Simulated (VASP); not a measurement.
# Si (Fd-3m) in VASP: further runs

Runs on Si. Level: PBE. Tasks: single point.

Everything below comes from runs of VASP 6.6.1. Logs are shortened: lines on timing, memory, paths and dates and some standing lists are left out, and cuts for length are marked.

## (1) The undisturbed crystal

The structure is cubic, space group Fd-3m (No. 227). The conventional cell has a = 5.444 Å, b = 5.444 Å, c = 5.444 Å, α = 90.00°, β = 90.00°, γ = 90.00°. Around Si (site symmetry -43m) lie 4 Si at 2.36 Å.

## (2) Single point, PBE (grid = ENCUT=350 dk=0.6 cell=3x3x2 ISMEAR=0 SIGMA=0.05 LREAL=Auto EDIFF=1e-06)

File INCAR:

```
SYSTEM = Si
  PREC = Accurate
  ENCUT = 350
  EDIFF = 1E-6
  ISMEAR = 0
  SIGMA = 0.05
  LREAL = Auto
  LASPH = .True.
  NELM = 120
  ALGO = Fast
  ISIF = 2
  LWAVE = .False.
  LCHARG = .False.
  GGA = PE
  NBANDS = 84
  NCORE = 1
  KPAR = 2
```

File KPOINTS:

```
regular mesh
0
Gamma
  2 2 2
  0 0 0
```

File POSCAR:

```
Si
1.0
    0.0000000000      8.1655535595      8.1655535595
    8.1655535595      0.0000000000      8.1655535595
    5.4437023730      5.4437023730      0.0000000000
Si
36
Direct
    0.1666666667      0.1666666667      0.2500000000
    0.1666666667      0.1666666667      0.7500000000
    0.1666666667      0.5000000000      0.2500000000
    0.1666666667      0.5000000000      0.7500000000
    0.1666666667      0.8333333333      0.2500000000
    0.1666666667      0.8333333333      0.7500000000
    0.5000000000      0.1666666667      0.2500000000
    0.5000000000      0.1666666667      0.7500000000
    0.5000000000      0.5000000000      0.2500000000
    0.5000000000      0.5000000000      0.7500000000
    0.5000000000      0.8333333333      0.2500000000
    0.5000000000      0.8333333333      0.7500000000
    0.8333333333      0.1666666667      0.2500000000
    0.8333333333      0.1666666667      0.7500000000
    0.8333333333      0.5000000000      0.2500000000
    0.8333333333      0.5000000000      0.7500000000
    0.8333333333      0.8333333333      0.2500000000
    0.8333333333      0.8333333333      0.7500000000
    0.2500000000      0.2500000000      0.3750000000
    0.2500000000      0.2500000000      0.8750000000
    0.2500000000      0.5833333333      0.3750000000
    0.2500000000      0.5833333333      0.8750000000
    0.2500000000      0.9166666667      0.3750000000
    0.2500000000      0.9166666667      0.8750000000
    0.5833333333      0.2500000000      0.3750000000
    0.5833333333      0.2500000000      0.8750000000
    0.5833333333      0.5833333333      0.3750000000
    0.5833333333      0.5833333333      0.8750000000
    0.5833333333      0.9166666667      0.3750000000
    0.5833333333      0.9166666667      0.8750000000
    0.9166666667      0.2500000000      0.3750000000
    0.9166666667      0.2500000000      0.8750000000
    0.9166666667      0.5833333333      0.3750000000
    0.9166666667      0.5833333333      0.8750000000
    0.9166666667      0.9166666667      0.3750000000
    0.9166666667      0.9166666667      0.8750000000
```

Potentials or basis: VASP PAW PBE potentials, release 64 (Si).

On the command line:

```console
$ cat potpaw_PBE.64/Si/POTCAR > POTCAR
$ mpirun -np 4 vasp_std > vasp.out
```

OUTCAR:

```text
SYSTEM = Si
   PREC = Accurate
   ENCUT = 350
   EDIFF = 1E-6
   ISMEAR = 0
   LREAL = Auto
   LASPH = .True.
   NELM = 120
   ISIF = 2
   GGA = PE

 Found      6 irreducible k-points:

 Following reciprocal coordinates:
            Coordinates               Weight
  0.000000  0.000000  0.000000      1.000000
  0.500000  0.000000  0.000000      2.000000
  0.500000  0.500000  0.000000      1.000000
  0.000000  0.000000  0.500000      1.000000
  0.500000  0.000000  0.500000      2.000000
  0.500000  0.500000  0.500000      1.000000
   k-points           NKPTS =      6   k-points in BZ     NKDIM =      6   number of bands    NBANDS=     84
   number of dos      NEDOS =    301   number of ions     NIONS =     36
   total plane-waves  NPLWV = 235200
   dimension x,y,z NGX =    70 NGY =   70 NGZ =   48
   dimension x,y,z NGXF=   140 NGYF=  140 NGZF=   96
   ions per type =              36
   NGX,Y,Z   is equivalent  to a cutoff of  10.08, 10.08, 10.37 a.u.
   NGXF,Y,Z  is equivalent  to a cutoff of  20.15, 20.15, 20.73 a.u.
 SYSTEM =  Si
   PREC   = accura    normal or accurate (medium, high low for compatibility)
   ISTART =      0    job   : 0-new  1-cont  2-samecut
   ICHARG =      2    charge: 1-file 2-atom 10-const
   ISPIN  =      1    spin polarized calculation?
   LNONCOLLINEAR =      F non collinear calculations
   LSORBIT =      F    spin-orbit coupling
   LASPH  =      T    aspherical Exc in radial PAW
   ENCUT  =  350.0 eV  25.72 Ry    5.07 a.u.  17.62 17.62 11.74*2*pi/ulx,y,z
   NELM   =    120;   NELMIN=  2; NELMDL= -5     # of ELM steps
   EDIFF  = 0.1E-05   stopping-criterion for ELM
   LREAL  =      T    real-space projection
   EDIFFG = 0.1E-04   stopping-criterion for IOM
   NSW    =      0    number of steps for IOM
   IBRION =     -1    ionic relax: 0-MD 1-quasi-New 2-CG
   NFREE  =      0    steps in history (QN), initial steepest desc. (CG)
   ISIF   =      2    stress and relaxation
   ISYM   =      2    0-nonsym 1-usesym 2-fastsym
   POTIM  = 0.5000    time-step for ionic-motion
   TEBEG  =    0.0;   TEEND  =   0.0 temperature during run
   PSTRESS=    0.0 pullay stress
   NELECT =     144.0000    total number of electrons
   NUPDOWN=      -1.0000    fix difference up-down
   EMIN   =  10.00;   EMAX   =-10.00  energy-range for DOS
   EFERMI =   0.00;   METHOD = LEGACY
   ISMEAR =     0;   SIGMA  =   0.05  broadening in eV -4-tet -1-fermi 0-gaus
   EFERMI_NEDOS =   21; number of points for ismear=-14 and -15
   IALGO  =     68    algorithm
   IMIX   =      4    mixing-type and parameters
     AMIX     =   0.40;   BMIX     =  1.00
     AMIX_MAG =   1.60;   BMIX_MAG =  1.00
  volume/ion in A,a.u.               =      20.16       136.08
  Fermi-wavevector in a.u.,A,eV,Ry     =   0.954766  1.804247 12.402783  0.911579
  Thomas-Fermi vector in A             =   2.083543
   LORBIT       =      0    0 simple, 1 ext, 2 COOP (PROOUT), +10 PAW based schemes
   GGA     = PE    functional components
   LHFCALC =     F    Hartree Fock is set to
   AEXX    =    0.0000 exact exchange contribution
   IVDW    =     0    specifies the selected vdW correction
   LEPSILON=     F    determine dielectric tensor
   LRPA    =     F    only Hartree local field effects (RPA)
 non-spin polarized calculation
 RMM-DIIS sequential band-by-band and
 Gauss-broadening in eV      SIGMA  =   0.05
  energy-cutoff  :      350.00
  volume of cell :      725.93
 maximum number of plane-waves:     10855
   NGX = 35   NGY = 35   NGZ = 23

 number of electron     143.9999994 magnetization

 Free energy of the ion-electron system (eV)
  ---------------------------------------------------
  ext. energy  EPLUGINS =         0.00000000
  ---------------------------------------------------
  free energy    TOTEN  =      -194.42641329 eV

  energy without entropy =     -194.42641329  energy(sigma->0) =     -194.42641329

 E-fermi :   6.0162     XC(G=0):  -9.3741

 val. band max:        5.7679392923   @ k =   0.0000   0.0000   0.0000
 cond. band min:       6.4860254453   @ k =   0.5000   0.5000   0.0000
 fundamental gap:      0.7180861530
 Fermi energy:         6.0161850788

 k-point     1 :       0.0000    0.0000    0.0000
  band No.  band energies     occupation
      1      -6.1457      2.00000
      2      -4.7779      2.00000
      3      -4.7779      2.00000
      4      -4.7779      2.00000
      5      -4.7779      2.00000
      6      -4.2528      2.00000
[... 76 lines left out ...]
     83       7.5036      0.00000
     84       7.5043      0.00000

 k-point     2 :       0.5000    0.0000    0.0000
  band No.  band energies     occupation
      1      -5.7867      2.00000
      2      -5.7867      2.00000
      3      -4.8542      2.00000
      4      -4.8542      2.00000
      5      -4.0542      2.00000
      6      -4.0542      2.00000
[... 76 lines left out ...]
     83       7.8140      0.00000
     84       8.1012      0.00000

 k-point     3 :       0.5000    0.5000    0.0000
  band No.  band energies     occupation
      1      -5.6644      2.00000
      2      -5.6644      2.00000
      3      -5.2022      2.00000
      4      -5.2021      2.00000
      5      -4.0532      2.00000
      6      -4.0532      2.00000
[... 76 lines left out ...]
     83       7.8032      0.00000
     84       7.8033      0.00000

 k-point     4 :       0.0000    0.0000    0.5000
  band No.  band energies     occupation
      1      -5.3508      2.00000
      2      -5.3508      2.00000
      3      -4.9009      2.00000
      4      -4.9009      2.00000
      5      -4.6363      2.00000
      6      -4.6363      2.00000
[... 76 lines left out ...]
     83       7.8344      0.00000
     84       7.9004      0.00000

 k-point     5 :       0.5000    0.0000    0.5000
  band No.  band energies     occupation
      1      -5.3392      2.00000
      2      -5.3392      2.00000
      3      -5.1143      2.00000
      4      -5.1143      2.00000
      5      -4.6735      2.00000
      6      -4.6735      2.00000
[... 76 lines left out ...]
     83       8.5371      0.00000
     84       8.7289      0.00000

 k-point     6 :       0.5000    0.5000    0.5000
  band No.  band energies     occupation
      1      -5.5797      2.00000
      2      -5.5797      2.00000
      3      -4.4313      2.00000
      4      -4.4313      2.00000
      5      -4.4313      2.00000
      6      -4.4313      2.00000
[... 76 lines left out ...]
     83       8.7445      0.00000
     84       8.7687      0.00000

------------------------ aborting loop because EDIFF is reached ----------------------------------------

  FORCE on cell =-STRESS in cart. coord.  units (eV):
  Direction    XX          YY          ZZ          XY          YZ          ZX
  --------------------------------------------------------------------------------------
  -------------------------------------------------------------------------------------
  Total        7.0801318      7.0801318      3.8462594      2.1196799      0.3323761      0.3323761
  in kB       15.6263048     15.6263048      8.4889411      4.6782694      0.7335754      0.7335753
  external PRESSURE =      13.2471836 kB  Pullay stress =       0.0000000 kB

 VOLUME and BASIS-vectors are now :
 -----------------------------------------------------------------------------
  energy-cutoff  :      350.00
  volume of cell :      725.93
      direct lattice vectors                 reciprocal lattice vectors
     0.000000000  8.165553559  8.165553559    -0.061232836  0.061232836  0.061232836
     8.165553559  0.000000000  8.165553559     0.061232836 -0.061232836  0.061232836
     5.443702373  5.443702373  0.000000000     0.091849254  0.091849254 -0.091849254

 POSITION                                       TOTAL-FORCE (eV/Angst)
 -----------------------------------------------------------------------------------
      2.72185      2.72185      2.72185         0.001401      0.001401     -0.003290
      5.44370      5.44370      2.72185         0.001401      0.001401     -0.003290
      5.44370      2.72185      5.44370         0.001401      0.001401     -0.003290
      8.16555      5.44370      5.44370         0.001401      0.001401     -0.003290
      8.16555      2.72185      8.16555         0.001401      0.001401     -0.003290
     10.88740      5.44370      8.16555         0.001401      0.001401     -0.003290
[... 28 lines left out ...]
      9.52648      9.52648     14.97018        -0.001401     -0.001401      0.003290
     12.24833     12.24833     14.97018        -0.001401     -0.001401      0.003290
 -----------------------------------------------------------------------------------
    total drift:                                0.000000      0.000000      0.000001

  FREE ENERGIE OF THE ION-ELECTRON SYSTEM (eV)
  ---------------------------------------------------
  free  energy   TOTEN  =      -194.4264132878 eV

  energy  without entropy=     -194.4264132878  energy(sigma->0) =     -194.42641329
```

Wall time 2.1 min (4 MPI ranks of Intel Xeon Platinum 8559C (Emerald Rapids), shared host); peak memory 0.38 GiB.

The run converged, but some of its settings lie outside the range that counts as converged, so its numbers aren't taken as properties of the crystal.

What came out:

* Free energy: -194.4264 eV
* Pressure: 1.3 GPa
* Band gap on the k mesh: 0.72 eV

Caveat: the k mesh is coarse (spacing up to 0.50 Å⁻¹), so the values aren't converged; the result breaks the symmetry of the cell; the run breaks the cell's symmetry a little.

## (3) Single point, PBE (grid = ENCUT=300 dk=0.45 cell=3x3x2 ISMEAR=0 SIGMA=0.05 LREAL=Auto EDIFF=1e-06)

INCAR: that of step 2 with these lines changed.

```diff
@@ -2,3 +2,3 @@
   PREC = Accurate
-  ENCUT = 350
+  ENCUT = 300
   EDIFF = 1E-6
```

File KPOINTS:

```
regular mesh
0
Gamma
  2 2 3
  0 0 0
```

POSCAR is that of step 2.

Potentials or basis: VASP PAW PBE potentials, release 64 (Si).

On the command line:

```console
$ cat potpaw_PBE.64/Si/POTCAR > POTCAR
$ mpirun -np 4 vasp_std > vasp.out
```

Run time: 1.9 min. Hardware: 4 MPI ranks of Intel Xeon Platinum 8559C (Emerald Rapids), shared host; peak memory 0.37 GiB.

These settings aren't checked as converged: the numbers below hold their error.

What came out:

```
Free energy            : -194.7333 eV
Pressure               : 1.2 GPa
Band gap on the k mesh : 0.73 eV
```

Caveat: the cutoff is under 1.25 times the usual one of these potentials, so pressure, stress and relaxed cells hold a basis-set (Pulay) error; an odd mesh through Γ misses points on the zone boundary, where band edges often lie.

(Part 1 of 2 ends here.)
